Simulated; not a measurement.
## Cancellation of cutoff errors in Al₃GaN₄

Level of theory: DFT PBE, scalar-relativistic, plane waves, PAW.

```yaml
crystal:
  lattice:
    - [4.40144, 0.00000, 0.00000]
    - [0.00000, 4.40144, 0.00000]
    - [0.00000, 0.00000, 4.40144]
  atoms:
    - { symbol: Al, position: [0.50000, 0.50000, 0.00000] }
    - { symbol: Al, position: [0.50000, 0.00000, 0.50000] }
    - { symbol: Al, position: [0.00000, 0.50000, 0.50000] }
    - { symbol: Ga, position: [0.00000, 0.00000, 0.00000] }
    - { symbol: N, position: [0.74416, 0.74416, 0.25584] }
    - { symbol: N, position: [0.74416, 0.25584, 0.74416] }
    - { symbol: N, position: [0.25584, 0.74416, 0.74416] }
    - { symbol: N, position: [0.25584, 0.25584, 0.25584] }
```

```
Γ-centred k-mesh : 6×6×6
occupation rule  : Gaussian smearing, 0.02 eV
spin treatment   : unpolarised
```

A second cell has all atoms moved and the lattice slightly strained:

```yaml
crystal:
  lattice:
    - [4.41379, -0.01815, 0.00816]
    - [-0.01815, 4.36511, -0.02863]
    - [0.00816, -0.02863, 4.36921]
  atoms:
    - { symbol: Al, position: [0.49011, 0.49803, 0.01123] }
    - { symbol: Al, position: [0.48950, 0.01445, 0.50144] }
    - { symbol: Al, position: [0.00050, 0.49360, 0.48643] }
    - { symbol: Ga, position: [0.00470, 0.01920, 0.00033] }
    - { symbol: N, position: [0.73343, 0.74057, 0.24056] }
    - { symbol: N, position: [0.75674, 0.28163, 0.74887] }
    - { symbol: N, position: [0.25717, 0.70842, 0.74048] }
    - { symbol: N, position: [0.27696, 0.26674, 0.26179] }
```

It ran on a 6×6×6 mesh. Both were run at several values of the cutoff; energies per atom at zero smearing, errors against the largest value (600 eV), which isn't proved converged itself.

```csv
cutoff,"error, first cell (meV)","error, second cell (meV)"
200 eV,2874.90,2884.51
250 eV,707.22,703.31
300 eV,150.58,155.35
350 eV,34.70,34.89
420 eV,2.85,2.79
```

Question: At the largest value the second cell lies 119.29 meV/atom above the first. What is the error of that difference at each value, and where does each quantity come within 1 meV/atom?

Answer: The error of the difference is the second cell's error less the first's:
| cutoff | difference (meV) | its error (meV) |
| --- | --- | --- |
| 200 eV | 128.89 | 9.61 |
| 250 eV | 115.38 | -3.90 |
| 300 eV | 124.05 | 4.77 |
| 350 eV | 119.48 | 0.19 |
| 420 eV | 119.23 | -0.06 |

No value below the largest brings the first cell's total energy within 1 meV/atom, while the difference is there from 350 eV on. Most of the error cancels, by a factor of about 181 in the median. A missing short wave mostly misdescribes the region near each nucleus, which both cells share; what doesn't cancel comes largely from the change of volume and bonding.

6 further runs of this set aren't shown.

Cost: 12 runs of about 4.2 core-minutes in all, on Intel Xeon Processor @ 2.50GHz (Skylake/Cascade Lake) (shared hosts).